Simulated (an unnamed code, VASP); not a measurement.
**TiSe2: VASP beside the unnamed code**

Contents of INCAR:

```
SYSTEM = TiSe2
ALGO = Normal
EDIFF = 1E-7
ENCUT = 520
GGA = PS
ISIF = 2
ISMEAR = -1
LASPH = .TRUE.
LCHARG = .FALSE.
LREAL = .FALSE.
LWAVE = .FALSE.
NBANDS = 19
NELM = 80
PREC = Accurate
SIGMA = 0.05
```

KPOINTS

```
k-points
0
G
  9 9 5
  0 0 0
```

The input POSCAR:

```
TiSe2
1.0
    3.4638164804      0.0000000000      0.0000000000
   -1.7319082402      2.9997530661      0.0000000000
    0.0000000000      0.0000000000      5.8814349967
Se Ti
2 1
Direct
    0.6666666667      0.3333333333      0.7448000000
    0.3333333333      0.6666666667      0.2552000000
    0.0000000000      0.0000000000      0.0000000000
```

File input.yaml:

```yaml
crystal:
  lattice:
    - [3.4638164804, 0.0, 0.0]
    - [-1.7319082402, 2.9997530661, 0.0]
    - [0.0, 0.0, 5.8814349967]
  atoms:
    - { symbol: Se, position: [0.6666666667, 0.3333333333, 0.7448] }
    - { symbol: Se, position: [0.3333333333, 0.6666666667, 0.2552] }
    - { symbol: Ti, position: [0.0, 0.0, 0.0] }
hamiltonian:
  xc: pbesol
  pseudopotentials: { kind: paw }
kpoints:
  mp_grid: { grid: [9, 9, 5] }
scf:
  occupations: { method: fermi_dirac, width: 0.05 }
output:
  forces: true
  stress: true
  eigenvalues: true
```

Change from the starting cell: volume scaled by 0.94.

Alike in both runs: task single point; functional PBEsol; k mesh 9 × 9 × 5; occupations fermi-dirac, width 0.05 eV; no spin polarisation.

```csv
,VASP,unnamed code
version,VASP 6.6.1,unnamed code
potentials or method,"VASP PAW PBE potentials, release 64 (Se, Ti_sv)",unnamed-code PAW
plane-wave cutoff (eV),520,420
valence electrons in the cell,24,44
```

```tsv
	VASP	unnamed code	unnamed code less VASP
gap on the k mesh at the Fermi level (eV)	none	none	-
pressure (GPa)	3.4	3.2	-0.18
largest component of the traceless stress (GPa)	1.07	1.06	-0.016
rms of the force components (eV/Å)	0.278	0.265	-0.0125
```

Atom by atom the forces differ by 0.012 eV/Å (rms over components). A gap of «none» marks a metal or a gap that the smearing closes. The two sets of potentials don't hold the same shells in valence.

Caveats: this functional lacks dispersion, which binds the layers, so the pressure and a relaxed spacing across them are unreliable; the PAW data sets were made with another functional, which shifts forces and pressure a little (VASP); the PAW data sets come from PBE, with cores solved anew for the run's functional, which leaves a small shift of forces and pressure (unnamed code).

Time and hardware:

|  | VASP | unnamed code |
| --- | --- | --- |
| wall time | not given | 2.5 s |
| run on | 1 core | 2 threads |
| processor | AMD EPYC 7R43 (Zen 3) | Arm Neoverse V1 |
| launch command | `mpirun -np 1 vasp_std > vasp.out` | `dft run input.yaml --threads 2 --pin off --max-ram 5120MiB --backend cpu --events-out ev --progress --plain --runs-dir out` |

Each run was timed once on a shared host, so it is rough. A run may also have computed things that aren't shown. The unnamed code was a development build.
